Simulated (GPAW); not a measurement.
## BN: equation of state with r2SCAN+D3(BJ)

The system is BN.

```
N B
1.0
     0.00000    1.81300    1.81300
     1.81300    0.00000    1.81300
     1.81300    1.81300    0.00000
N B
1 1
Direct
  0.25000 0.25000 0.25000
  0.00000 0.00000 0.00000
```

The cell is a database's computed one.

```yaml
Program: GPAW 26.7.0
Task: equation of state
Functional: r2SCAN
Dispersion: D3(BJ)
Potentials_or_basis: GPAW PAW data sets (gpaw-data 1.2.1)
Cutoff: 800 eV
Basis: pw
k_mesh: 10 × 10 × 10
Occupations: fermi-dirac, width 0.05 eV
Spin: no spin polarisation
```

```
Equilibrium volume : 5.84 Å³/atom (rough: see the caveat)
Bulk modulus       : 396 GPa (rough)
```

Energy against volume, from the lowest point:
| volume (Å³/atom) | energy (meV/atom) |
| --- | --- |
| 5.602 | 12.88 |
| 5.721 | 3.14 |
| 5.840 | 0.00 |
| 5.959 | 2.97 |
| 6.078 | 11.27 |
| 6.198 | 24.61 |
| 6.317 | 42.41 |

Wall time 3.4 min on 1 thread of Arm Neoverse V1, on a shared host, peak memory 0.31 GiB.

Caveat: the PAW data sets were made with another functional, which shifts forces and pressure a little.
